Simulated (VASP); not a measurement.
InAs, 4 atoms in the cell. Symmetry: P6_3mc, No. 186, hexagonal system. Conventional cell: a = 4.311 Å, b = 4.311 Å, c = 7.089 Å, α = 90.00°, β = 90.00°, γ = 120.00°. Around In (site symmetry 3m) lie 4 As at 2.64 to 2.65 Å. As (site symmetry 3m) has 4 In at 2.64 to 2.65 Å as nearest neighbours. Measurements of this composition are mostly on another form, of space group No. 216.

```yaml
Program: VASP 6.6.1
Task: band structure
Functional: RPBE
Potentials_or_basis: VASP PAW PBE potentials, release 64 (In_d, As)
Cutoff: 520 eV
k_mesh: 7 × 7 × 4
Occupations: fermi-dirac, width 0.05 eV
Spin: no spin polarisation
Further_INCAR_settings: ALGO = Fast; EDIFF = 1e-06; NBANDS = 26
```

Potentials or basis: VASP PAW PBE potentials, release 64 (In_d, As).

Launch:

```bash
$ cat potpaw_PBE.64/In_d/POTCAR potpaw_PBE.64/As/POTCAR > POTCAR
$ mpirun -np 1 vasp_std > vasp.out
```

Hardware: 1 thread of Intel(R) Xeon(R) Platinum 8175M CPU @ 2.50GHz (Skylake/Cascade Lake), with other jobs on the host.

Problem. Estimate the wall time of this run.

Solution. Wall time 5.4 min on 1 thread of Intel(R) Xeon(R) Platinum 8175M CPU @ 2.50GHz (Skylake/Cascade Lake), with other jobs on the host, peak memory 0.29 GiB. Counts: scf iterations 51, k points 24.
